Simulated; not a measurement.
## MnPt3: a faulty run and its cure

Intended: MnPt3, PBEsol, plane waves and PAW. The input:

```yaml
crystal:
  lattice:
    - [3.897, 0.0, 0.0]
    - [0.0, 3.897, 0.0]
    - [0.0, 0.0, 3.897]
  atoms:
    - { symbol: Mn, position: [0.0, 0.0, 0.0], spin: 4.11 }
    - { symbol: Pt, position: [0.0, 0.5, 0.5], spin: 0.16 }
    - { symbol: Pt, position: [0.5, 0.0, 0.5], spin: 0.16 }
    - { symbol: Pt, position: [0.5, 0.5, 0.0], spin: 0.16 }
basis:
  ecutwfc: 420
kpoints:
  mp_grid: { grid: [12, 12, 12] }
hamiltonian:
  xc: pbesol
scf:
  occupations: { method: gaussian, width: 0.1 }
  max_iter: 2
output:
  forces: true
  stress: true
  eigenvalues: true
  populations: true
magnetization:
  spin_polarized: true
```

Command:

```bash
dft run input.yaml --threads 1 --pin off --max-ram 2560MiB --backend cpu --events-out ev --progress --plain --runs-dir out
```

The program printed (HF is the Harris–Foulkes energy, dr2 the density residual in eV):

```text
Pseudopotential: Mn, paw, valence charge 15, recommended cutoff 420 eV (normal)
Pseudopotential: Pt, paw, valence charge 18, recommended cutoff 420 eV (normal)
Crystal: 4 atoms, lattice volume = 59.182 Å³
Basis set: ecut = 420 eV, 1189 PW (Γ), exchange–correlation on 54×54×54 points (8 copies of the dense FFT grid, shifted against one another)
Bands: 45, of which v1, the nominal top of the filled ones, is band 35 counted from 1 (34 counted from 0)
Symmetry: 48 space group operations
Space group: Pm-3m (ITA 221), of the structure as read, at distance tolerance 3.9e-5 Å
k-points: 84 of 1728
PAW frozen core: Mn, regenerated for the run's functional, and the local potential with it (the file was generated under x = pbe(κ = 0.804, μ = 0.2195), c = pbe(β = 0.0667))
PAW frozen core: Pt, regenerated for the run's functional, and the local potential with it (the file was generated under x = pbe(κ = 0.804, μ = 0.2195), c = pbe(β = 0.0667))
Initial density: superposition of atomic densities
Starting moments: Σ|m| = 4.59 μB on 4 of 4 sites
SCF iter   1: HF=-41022.808522 eV  Δρ=7.90e-2 (↑7.10e-2 ↓7.90e-2) dr2=1.87e1  dr2_m=4.19e-2  M=4.292 μB ∫|m|=4.375 μB
spin=Collinear: Kerker preconditioning applied to the charge; magnetization (m = ρ↑ − ρ↓) channel mixes plain (no charge-response kernel on spin).
SCF iter   2: HF=-41022.529195 eV  Δρ=5.15e-2 (↑4.08e-2 ↓5.15e-2) dr2=8.08e0  dr2_m=2.09e-2  M=4.256 μB ∫|m|=4.369 μB
Error: did not converge after 2 iterations: dr2 = 8.08e0 (threshold 1.00e-7), under the density mixer `msr1`, which `scf.mixing.algorithm: auto` chose by the deck's other keys (type `scf.mixing.algorithm: msr1` to keep it); raise `scf.max_iter`, which need not help a stalled SCF …
```

**Question.** What is the cause?
A. Lattice vectors converted from bohr twice
B. A Hubbard U on a species that isn't in the cell
C. A total moment locked at a wrong value
D. Starting moments far too small
E. Too few SCF iterations allowed

**Answer.** E. The limit came before the density residual met its threshold. The cure is a higher or no limit.

Mended input, as a difference (which also takes the starting moments of the reference run):

```diff
 crystal:
   atoms:
-    - { symbol: Mn, position: [0.0, 0.0, 0.0], spin: 4.11 }
-    - { symbol: Pt, position: [0.0, 0.5, 0.5], spin: 0.16 }
-    - { symbol: Pt, position: [0.5, 0.0, 0.5], spin: 0.16 }
-    - { symbol: Pt, position: [0.5, 0.5, 0.0], spin: 0.16 }
+    - { symbol: Mn, position: [0.0, 0.0, 0.0], spin: 4.1 }
+    - { symbol: Pt, position: [0.0, 0.5, 0.5], spin: 0.13 }
+    - { symbol: Pt, position: [0.5, 0.0, 0.5], spin: 0.13 }
+    - { symbol: Pt, position: [0.5, 0.5, 0.0], spin: 0.13 }
 scf:
-  max_iter: 2
```

The mended run converges, with a pressure of -4.43 GPa, no gap, site moments (μB) Mn +3.73, Pt +0.15 (×3).

Time of the mended run: 30 s on 1 thread of Intel(R) Xeon(R) Platinum 8124M CPU @ 3.00GHz (Skylake/Cascade Lake), on a shared host, peak memory 0.64 GiB.